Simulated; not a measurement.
LaSe: changes ranked by their effect on the pressure

```
CELL_PARAMETERS angstrom
0.00000 3.05145 3.05145
3.05145 0.00000 3.05145
3.05145 3.05145 0.00000
ATOMIC_POSITIONS crystal
La 0.00000 0.00000 0.00000
Se 0.50000 0.50000 0.50000
```

Atom numbers follow the list: La1, Se2.

The cell is the one relaxed in the Materials Project (mp-1161), not relaxed further here; entries there can be hypothetical.

The calculation used an electronic-structure code, DFT, r2SCAN, all-electron LAPW, scalar-relativistic.

Numerical set-up: a Γ-centred 12×12×12 k mesh, Fermi–Dirac smearing of 0.08 eV, basis error target 0.5 meV/atom, no spin polarisation.

Spin–orbit coupling is off unless a change turns it on.

In this reference run the pressure is 0.2 GPa (positive in compression). Each change below is made alone, on the same k mesh, with fractional coordinates held unless an atom is moved; x, y and z are the Cartesian axes.

**Question.** Order the changes by the shift of the pressure, most negative first.
A. volume scaled by 0.98
B. volume scaled by 1.02
C. atom 1 (La) moved by (0.1155, 0.1155, 0.1155) Å
D. z strained by +4 % at fixed volume
E. no relativity
F. equal xy, yz and zx engineering shear strains of -2 %

**Answer.** B (-1.4 GPa), F (0.0 GPa), D (+0.6 GPa), C (+1.0 GPa), A (+1.5 GPa), E (+2.6 GPa).

Timing: 7 timed runs behind this (inputs of 2 atoms) took 28 to 92 s of wall time each (median 32 s), on one thread (processor not recorded). Launch command of the longest: `dft run input.yaml --threads 1 --pin off --max-ram 2048MiB --backend cpu --events-out ev --progress --plain --runs-dir out`. The program was a development build.
